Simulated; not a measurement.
# La3Ni4Si4: the cost of one run

Method: DFT PBEsol, scalar-relativistic, plane waves, PAW.

8 further runs of the same task are left out: 6 that didn't finish, 2 set aside as unsound or not needed. Runs told in other sessions of the task aren't counted.

## Step 1: The starting structure

Symmetry: Immm, No. 71, orthorhombic system. The conventional cell has a = 4.133 Å, b = 4.186 Å, c = 23.671 Å, α = 90.00°, β = 90.00°, γ = 90.00°. Around La (site symmetry mm2) lie 8 Ni at 3.12 to 3.19 Å and 7 Si at 3.13 to 3.53 Å. La (site symmetry mmm) is surrounded by 4 Ni at 3.15 Å and 8 Si at 3.19 Å. Around Ni (site symmetry mm2) lie 4 Si at 2.38 to 2.39 Å. Ni (site symmetry mm2) is surrounded by 3 Si at 2.36 to 2.40 Å. Si (site symmetry mm2) is surrounded by 5 Ni at 2.38 to 2.40 Å and 5 La at 3.18 to 3.53 Å. Si (site symmetry mm2) has 2 Ni at 2.36 Å and 1 Si at 2.45 Å and 6 La at 3.13 to 3.19 Å in its first shell of neighbours.

As a file:

```xyz
11
Lattice="-2.0663 2.0931 11.8357 2.0663 -2.0931 11.8357 2.0663 2.0931 -11.8357" Properties=species:S:1:pos:R:3 pbc="T T T"
La    0.0000    2.0931    8.2852
La    0.0000    0.0000    0.0000
La    2.0663    0.0000    3.5505
Ni    0.0000    0.0000    5.8824
Ni    0.0000    0.0000   17.7890
Ni    0.0000    2.0931    2.3572
Ni    2.0663    0.0000    9.4785
Si    0.0000    2.0931    4.7554
Si    0.0000    0.0000   10.6104
Si    0.0000    0.0000   13.0610
Si    2.0663    0.0000    7.0803
```

The moments start at Ni 0.80 μB.

## Step 2: The first run (PBEsol, 6×6×6 mesh)

Contents of input.yaml:

```yaml
crystal:
  lattice:
    - [-2.06631414, 2.0930577, 11.83570531]
    - [2.06631414, -2.0930577, 11.83570531]
    - [2.06631414, 2.0930577, -11.83570531]
  atoms:
    - { symbol: La, position: [0.85001, 0.35001, 0.5] }
    - { symbol: La, position: [0.0, 0.0, 0.0] }
    - { symbol: La, position: [0.14999, 0.64999, 0.5] }
    - { symbol: Ni, position: [0.248502, 0.248502, 0.0], spin: 0.8 }
    - { symbol: Ni, position: [0.751498, 0.751498, 0.0], spin: 0.8 }
    - { symbol: Ni, position: [0.599579, 0.099579, 0.5], spin: 0.8 }
    - { symbol: Ni, position: [0.400421, 0.900421, 0.5], spin: 0.8 }
    - { symbol: Si, position: [0.700891, 0.200891, 0.5] }
    - { symbol: Si, position: [0.448239, 0.448239, 0.0] }
    - { symbol: Si, position: [0.551761, 0.551761, 0.0] }
    - { symbol: Si, position: [0.299109, 0.799109, 0.5] }
basis:
  ecutwfc: 420
kpoints:
  mp_grid: { grid: [6, 6, 6] }
hamiltonian:
  xc: pbesol
scf:
  occupations: { method: gaussian, width: 0.1 }
  lower_state_search: "off"
output:
  forces: true
  stress: true
  eigenvalues: true
  populations: true
magnetization:
  spin_polarized: true
```

Started as:

```console
dft run input.yaml --threads 8 --pin off --max-ram 14336MiB --backend cpu --events-out ev --progress --plain --runs-dir out
```

**Question.** How long does this run take on 8 threads of Arm Neoverse V1, shared host, and how much memory does it need?

About 35 s, with a peak of 1.6 GiB.
